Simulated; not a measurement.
# SbAs (R3m): convergence with smearing width

Aim: find how far smearing width must go before the results for SbAs settle, at PBE. This setting moves, with any that are tied to it; all else stays.

Program: an electronic-structure code. These are calculated values, not measurements. Logs are shortened: lines on timing, memory, paths and dates and some standing lists are left out, and cuts for length are marked.

**1. The structure**

The structure is trigonal, space group R3m (No. 160). The conventional cell has a = 4.065 Å, b = 4.065 Å, c = 11.150 Å, α = 90.00°, β = 90.00°, γ = 120.00°. Sb (site symmetry 3m) has 3 As at 2.73 Å as nearest neighbours. As (site symmetry 3m) has 3 Sb at 2.73 Å as nearest neighbours.

The cell is a database's computed one.

**2. With smearing width 0.3 eV**

Input file input.yaml:

```yaml
crystal:
  lattice:
    - [2.0327141219, 1.1735880455, 3.7165943]
    - [-2.0327141219, 1.1735880455, 3.7165943]
    - [0.0, -2.3471760909, 3.7165943]
  atoms:
    - { symbol: Sb, position: [0.77090159, 0.77090159, 0.77090159] }
    - { symbol: As, position: [0.22910041, 0.22910041, 0.22910041] }
hamiltonian:
  xc: pbe
  pseudopotentials: { kind: paw_fr }
magnetization:
  noncollinear: true
  spin_orbit: true
kpoints:
  mp_grid: { grid: [7, 7, 7] }
scf:
  occupations: { method: gaussian, width: 0.3 }
output:
  forces: true
  stress: true
  eigenvalues: true
```

Potentials or basis: built-in PAW.

Command:

```
dft run input.yaml --threads 2 --pin off --max-ram 5632MiB --backend cpu --events-out ev --progress --plain --runs-dir out
```

Output:

```text
Warning: RAYON_NUM_THREADS=2 ignored (pool sized by the plan → 2); use --threads N
Engine: dft, x86_64-unknown-linux-gnu
Pseudopotentials: kind: paw_fr
Pseudopotential: Sb, paw_fr, valence charge 15, recommended cutoff 420 eV (normal), Sb.paw#standard-fr
Pseudopotential: As, paw_fr, valence charge 15, recommended cutoff 420 eV (normal), As.paw#standard-fr
Functional definition: PBE
  parameter kappa = 0.804
  parameter beta = 0.06672455060314922
  exchange = pbe_x(kappa = kappa, mu = beta*pi^2/3)
  correlation = pbe_c(beta = beta)
non-collinear run that drives no moment, with spin-orbit: no starting moment large enough to seed its density (crystal.atoms[].spin), no starting occupations that ask for one, no magnetisation constraint and no magnetic field, so the semilocal B_xc is pinned to zero
Crystal: 2 atoms, lattice volume = 53.197 Å³
Basis set: ecut = 420 eV, 1027 PW (Γ), exchange–correlation on 60×60×60 points (8 copies of the dense FFT grid, shifted against one another)
Bands: 38, of which v1, the nominal top of the filled ones, is band 30 counted from 1 (29 counted from 0)
Symmetry: 6 space group operations + 6 with time reversal
Magnetic group: BNS 160.66 (UNI 1296), of the structure as read, at distance tolerance 3.8e-5 Å
k-points: 44 of 343 (time reversal used)
Projection manifold: j_resolved (fully-relativistic pseudo-atomic orbitals)
Non-local potential: Sb, projectors of the file, l = 0: 2, l = 1: 4, l = 2: 4, l = 3: 4
Non-local potential: As, projectors of the file, l = 0: 2, l = 1: 4, l = 2: 6, l = 3: 2
PAW form: soft (Blöchl's): semilocal exchange-correlation on the pseudo side does not see the compensation charge
PAW one-centre angular grid: Sb, 590 points (default); XC on 96 Gauss nodes
PAW one-centre angular grid: As, 590 points (default); XC on 64 Gauss nodes
Initial density: superposition of atomic densities (chi_scale 0.1, normalization cell, long waves kept (reshape's long-wave potential 0.00 eV rms))
Initial wavefunctions: pseudopotential atomic-orbital guess
Functional: x = pbe(κ = 0.804, μ = 0.2195149727645171), c = pbe(β = 0.06672455060314922)
SCF iter   1: F=—  HF=-11343.209788 eV  |F-HF|=—  |Δ(HF+E_count)|=         —  Δρ=1.94e-2  dr2=1.55e-1  dr2_m=0.00e0 (ungated)  ethr=3.10e-3  |M|=0.00e0 ∫|m|=0.00e0 μB  |m|>n=0.0e0 m-floor=0.0e0 τ_xc=0.0e0  β_m=0.30  ⟨swp⟩=9.1  Hψ=8654  notcnv=0
preconditioner: auto → Kerker (q_TF=auto, 2.480 Å⁻¹)  [metal: Δε(μ)=0.146 eV  Ē_g=9.253 eV  σ=0.300 eV  W_gap=0.26  n_scr=14 (ndim 8)  ℏωp=16.1 eV  f_vac=0.000  D(μ)=0.23/eV (n_scr^D=0)]
spin=Noncollinear: Kerker preconditioning applied to the charge; magnetization (m_x, m_y, m_z) channels mix plain (no charge-response kernel on spin).
SCF iter   2: F=—  HF=-11343.205846 eV  |F-HF|=—  |Δ(HF+E_count)|=   3.94e-3  Δρ=1.52e-2  dr2=9.88e-2  dr2_m=0.00e0 (ungated)  ethr=5.17e-4  |M|=0.00e0 ∫|m|=0.00e0 μB  |m|>n=0.0e0 m-floor=0.0e0 τ_xc=0.0e0  β_m=0.60  ⟨swp⟩=1.0  Hψ=2024  notcnv=0
SCF iter   3: F=—  HF=-11343.200603 eV  |F-HF|=—  |Δ(HF+E_count)|=   5.24e-3  Δρ=2.44e-3  dr2=3.80e-3  dr2_m=0.00e0 (ungated)  ethr=3.29e-4  |M|=0.00e0 ∫|m|=0.00e0 μB  |m|>n=0.0e0 m-floor=0.0e0 τ_xc=0.0e0  β_m=0.62  ⟨swp⟩=1.0  Hψ=1591  notcnv=0
SCF iter   4: F=—  HF=-11343.200743 eV  |F-HF|=—  |Δ(HF+E_count)|=   1.39e-4  Δρ=1.30e-3  dr2=1.38e-3  dr2_m=0.00e0 (ungated)  ethr=1.27e-5  |M|=0.00e0 ∫|m|=0.00e0 μB  |m|>n=0.0e0 m-floor=0.0e0 τ_xc=0.0e0  β_m=0.81  ⟨swp⟩=2.5  Hψ=2865  notcnv=0
SCF iter   5: F=—  HF=-11343.201179 eV  |F-HF|=—  |Δ(HF+E_count)|=   4.37e-4  Δρ=5.10e-4  dr2=2.42e-4  dr2_m=0.00e0 (ungated)  ethr=4.60e-6  |M|=0.00e0 ∫|m|=0.00e0 μB  |m|>n=0.0e0 m-floor=0.0e0 τ_xc=0.0e0  β_m=0.75  ⟨swp⟩=3.0  Hψ=2919  notcnv=0
SCF iter   6: F=—  HF=-11343.201190 eV  |F-HF|=—  |Δ(HF+E_count)|=   1.10e-5  Δρ=2.48e-4  dr2=4.27e-5  dr2_m=0.00e0 (ungated)  ethr=8.07e-7  |M|=0.00e0 ∫|m|=0.00e0 μB  |m|>n=0.0e0 m-floor=0.0e0 τ_xc=0.0e0  β_m=0.87  ⟨swp⟩=2.0  Hψ=2901  notcnv=0
SCF iter   7: F=—  HF=-11343.201221 eV  |F-HF|=—  |Δ(HF+E_count)|=   3.11e-5  Δρ=5.96e-5  dr2=1.69e-6  dr2_m=0.00e0 (ungated)  ethr=1.42e-7  |M|=0.00e0 ∫|m|=0.00e0 μB  |m|>n=0.0e0 m-floor=0.0e0 τ_xc=0.0e0  β_m=0.93  ⟨swp⟩=2.0  Hψ=2026  notcnv=0
SCF iter   8: F=-11343.201224 eV  HF=-11343.201224 eV  |F-HF|=1.06e-7  |Δ(HF+E_count)|=   2.24e-6  Δρ=1.24e-5  dr2=7.78e-8  dr2_m=0.00e0 (ungated)  ethr=3.33e-10  |M|=0.00e0 ∫|m|=0.00e0 μB  |m|>n=0.0e0 m-floor=0.0e0 τ_xc=0.0e0  ⟨swp⟩=7.6  Hψ=8163  notcnv=0
SCF 1 converged in 8 iterations: F = -11343.201224 eV  dr2 = 7.78e-8
SCF converged after 8 iterations
Magnetization: |M| = 0.0000 μB,  M = (+0.0000, +0.0000, +0.0000) μB
Absolute magnetization: 0.0000 μB (∫|m|)
  site 0: m = (+0.0000, +0.0000, +0.0000) μB, |m| = 0.0000 μB  (R = 1.13 Å)
  site 1: m = (+0.0000, +0.0000, +0.0000) μB, |m| = 0.0000 μB  (R = 1.13 Å)
Free energy (F): -11343.201224 eV
Harris-Foulkes:  -11343.201224 eV  (|F-HF|=1.06e-7)
Internal energy: -11343.190706 eV  (E = F + TS)
E sigma→0 (E₀):  -11343.195965 eV
Entropy (-TS):   -0.010517 eV (-5.259 meV/atom)
Fermi energy:    9.912207 eV
--- Per-component energies (eV) ---
  E_band       = -414.379255
  E_kinetic    = 309.067460
  E_local      = -3353.535050  (includes V_loc(G=0)·N_el)
  E_nonlocal   = -308.071612
  E_hartree    = 1687.361978
  E_xc         = -217.653178
  E_vxc        = -175.284218  (∫ρ·V_xc dr)
  E_paw        = -6412.665600  (= ΣΔE_a)
  E_vpaw       = -261.281386  (= ΣTr[D̂ρ^β])
  E_aug_tail   = 0.000007  (compensation charges beyond the density's cutoff)
  E_ewald      = -3047.694711
  E_smearing   = -0.010517  (= −TS)
  E_closure    = 0.000000  (closes the sum)
  Σ components = -11343.201224   (vs F -11343.201224, Δ=0.00e0)
--- Forces (eV/Å), atoms counted from 1 ---
  atom   1  Sb     0.00000000    -0.00000000    -0.16105416
  atom   2  As    -0.00000000     0.00000000     0.16106141
  max |Σ_I F_I| component: 7.25e-6 eV/Å
--- Stress (GPa, compression-positive) ---
        1.368841       0.000000       0.000000
       -0.000000       1.368841      -0.000000
       -0.000000      -0.000000       0.548703
  P = ⅓ Tr σ = 1.0955 GPa (10.955 kbar)
--- Band table (eV; the first three rows and the last of 44) ---
  k-point 0: bands = ["-26.4850", "-26.4850", "-26.4738", "-26.4738", "-25.7601", "-25.7601", "-25.7513", "-25.7513", "-25.7449", "-25.7449", "-20.2106", "-20.2106", "-20.1836", "-20.1836", "-18.9775", "-18.9775", "-18.9526", "-18.9526", "-18.9418", "-18.9418", "-3.6762", "-3.6762", "4.3832", "4.3832", "7.5093", "7.5093", "8.0431", "8.0431", "8.2616", "8.2616", "11.6927", "11.6927", "12.6089", "12.6089", "12.9729", "12.9729", "15.9737", "15.9737"]
  k-point 1: bands = ["-26.4849", "-26.4849", "-26.4738", "-26.4738", "-25.7600", "-25.7600", "-25.7513", "-25.7513", "-25.7448", "-25.7447", "-20.2103", "-20.2102", "-20.1839", "-20.1833", "-18.9769", "-18.9767", "-18.9530", "-18.9530", "-18.9417", "-18.9411", "-3.4445", "-3.4413", "3.6189", "3.6234", "7.5404", "7.5562", "7.9671", "8.0168", "8.2538", "8.3050", "11.6620", "11.6772", "12.1681", "12.3361", "12.5099", "12.5415", "15.1167", "15.1294"]
  k-point 2: bands = ["-26.4846", "-26.4846", "-26.4737", "-26.4736", "-25.7596", "-25.7596", "-25.7511", "-25.7511", "-25.7446", "-25.7445", "-20.2095", "-20.2094", "-20.1839", "-20.1831", "-18.9755", "-18.9752", "-18.9539", "-18.9537", "-18.9406", "-18.9399", "-2.7675", "-2.7615", "2.0116", "2.0152", "7.4649", "7.4699", "7.7632", "7.7797", "8.6631", "8.7710", "10.7448", "10.8695", "11.3530", "11.3727", "11.6791", "11.6941", "15.6120", "15.6263"]
  k-point 43: bands = ["-26.4848", "-26.4848", "-26.4735", "-26.4735", "-25.7599", "-25.7599", "-25.7509", "-25.7509", "-25.7445", "-25.7445", "-20.2106", "-20.2106", "-20.1828", "-20.1822", "-18.9777", "-18.9775", "-18.9521", "-18.9521", "-18.9401", "-18.9394", "-2.2946", "-2.2870", "0.8533", "0.8580", "6.4009", "6.4866", "7.8615", "7.8819", "9.1776", "9.2516", "11.0276", "11.1455", "11.3695", "11.4101", "13.0955", "13.2211", "16.6542", "16.7052"]
```

Run time: 21 s. Hardware: 2 threads of AMD EPYC (Zen 3), shared host; peak memory 0.59 GiB.

Results:

| Item | Value |
| --- | --- |
| Free energy | -11343.2012 eV |
| Pressure | 1.1 GPa |
| Largest force | 0.161 eV/Å |
| Band gap on the k mesh | none (metal or under the smearing width) |

**3. With smearing width 0.2 eV**

input.yaml, as its differences from that of step 2:

```diff
@@ -17,3 +17,3 @@
 scf:
-  occupations: { method: gaussian, width: 0.3 }
+  occupations: { method: gaussian, width: 0.2 }
 output:
```

Potentials or basis: built-in PAW.

Command:

```
dft run input.yaml --threads 2 --pin off --max-ram 5632MiB --backend cpu --events-out ev --progress --plain --runs-dir out
```

It took 21 s on 2 threads of AMD EPYC (Zen 3), shared host; peak memory 0.59 GiB.

What came out:

```
Free energy            : -11343.1984 eV
Pressure               : 1.1 GPa
Largest force          : 0.154 eV/Å
Band gap on the k mesh : none (metal or under the smearing width)
```

**4. With smearing width 0.15 eV**

input.yaml, as its differences from that of step 3:

```diff
@@ -17,3 +17,3 @@
 scf:
-  occupations: { method: gaussian, width: 0.2 }
+  occupations: { method: gaussian, width: 0.15 }
 output:
```

Command:

```
dft run input.yaml --threads 2 --pin off --max-ram 5632MiB --backend cpu --events-out ev --progress --plain --runs-dir out
```

Wall time 20 s (2 threads of AMD EPYC (Zen 3), shared host); peak memory 0.59 GiB.

What came out:

```yaml
Free_energy: -11343.1974 eV
Pressure: 1.1 GPa
Largest_force: 0.152 eV/Å
Band_gap_on_the_k_mesh: none (metal or under the smearing width)
```

**5. With smearing width 0.1 eV**

input.yaml, as its differences from that of step 4:

```diff
@@ -17,3 +17,3 @@
 scf:
-  occupations: { method: gaussian, width: 0.15 }
+  occupations: { method: gaussian, width: 0.1 }
 output:
```

Command:

```
dft run input.yaml --threads 2 --pin off --max-ram 5632MiB --backend cpu --events-out ev --progress --plain --runs-dir out
```

Run time: 21 s. Hardware: 2 threads of AMD EPYC (Zen 3), shared host; peak memory 0.59 GiB.

Results:

```yaml
Free_energy: -11343.1967 eV
Pressure: 1.1 GPa
Largest_force: 0.153 eV/Å
Band_gap_on_the_k_mesh: none (metal or under the smearing width)
```

**6. With smearing width 0.05 eV**

input.yaml, as its differences from that of step 5:

```diff
@@ -17,3 +17,3 @@
 scf:
-  occupations: { method: gaussian, width: 0.1 }
+  occupations: { method: gaussian, width: 0.05 }
 output:
```

Potentials or basis: built-in PAW.

Command:

```
dft run input.yaml --threads 2 --pin off --max-ram 5632MiB --backend cpu --events-out ev --progress --plain --runs-dir out
```

Run time: 23 s. Hardware: 2 threads of AMD EPYC (Zen 3), shared host; peak memory 0.59 GiB.

It converged, with:

| Item | Value |
| --- | --- |
| Free energy | -11343.1961 eV |
| Pressure | 1.1 GPa |
| Largest force | 0.154 eV/Å |
| Band gap on the k mesh | none (metal or under the smearing width) |

**7. With smearing width 0.025 eV**

input.yaml, as its differences from that of step 6:

```diff
@@ -17,3 +17,3 @@
 scf:
-  occupations: { method: gaussian, width: 0.05 }
+  occupations: { method: gaussian, width: 0.025 }
 output:
```

Command:

```
dft run input.yaml --threads 2 --pin off --max-ram 5632MiB --backend cpu --events-out ev --progress --plain --runs-dir out
```

It took 21 s on 2 threads of AMD EPYC (Zen 3), shared host; peak memory 0.59 GiB.

Results (log left out):

```
Free energy            : -11343.1959 eV
Pressure               : 1.1 GPa
Largest force          : 0.156 eV/Å
Band gap on the k mesh : none (metal or under the smearing width)
```

**8. With smearing width 0.01 eV**

input.yaml, as its differences from that of step 7:

```diff
@@ -17,3 +17,3 @@
 scf:
-  occupations: { method: gaussian, width: 0.025 }
+  occupations: { method: gaussian, width: 0.01 }
 output:
```

Command:

```
dft run input.yaml --threads 2 --pin off --max-ram 5632MiB --backend cpu --events-out ev --progress --plain --runs-dir out
```

It took 18 s on 2 threads of AMD EPYC (Zen 3), shared host; peak memory 0.59 GiB.

The run converged. Its results:

```
Free energy   : -11343.1959 eV
Pressure      : 1.1 GPa
Largest force : 0.157 eV/Å
```

**9. With smearing width 0.005 eV**

input.yaml, as its differences from that of step 8:

```diff
@@ -17,3 +17,3 @@
 scf:
-  occupations: { method: gaussian, width: 0.01 }
+  occupations: { method: gaussian, width: 0.005 }
 output:
```

Potentials or basis: built-in PAW.

Command:

```
dft run input.yaml --threads 2 --pin off --max-ram 5632MiB --backend cpu --events-out ev --progress --plain --runs-dir out
```

Run time: 19 s. Hardware: 2 threads of AMD EPYC (Zen 3), shared host; peak memory 0.59 GiB.

Results (log left out):

```yaml
Free_energy: -11343.1959 eV
Pressure: 1.1 GPa
Largest_force: 0.157 eV/Å
```

**10. The series at a glance**

| smearing width | energy less the tightest run, at zero smearing (meV/atom) | largest force (eV/Å) | SCF cycles | CPU time (s) | peak memory (GiB) |
| --- | --- | --- | --- | --- | --- |
| 0.3 eV | -0.06 | 0.161 | 8 | 39 | 0.59 |
| 0.2 eV | -0.18 | 0.154 | 8 | 40 | 0.59 |
| 0.15 eV | -0.16 | 0.152 | 8 | 37 | 0.59 |
| 0.1 eV | -0.08 | 0.153 | 8 | 40 | 0.59 |
| 0.05 eV | 0.01 | 0.154 | 8 | 40 | 0.59 |
| 0.025 eV | 0.02 | 0.156 | 8 | 38 | 0.59 |
| 0.01 eV | 0.00 | 0.157 | 7 | 34 | 0.59 |
| 0.005 eV | 0.00 | 0.157 | 7 | 36 | 0.59 |

Against the tightest run, the energy stays within 1 meV/atom from 0.3 eV on; the largest force stays within 0.005 eV/Å from 0.3 eV on. Narrower smearing needs a denser k mesh, so at a fixed mesh the narrowest width isn't the most accurate. The tightest run that finished is the yardstick and may itself not be fully converged.
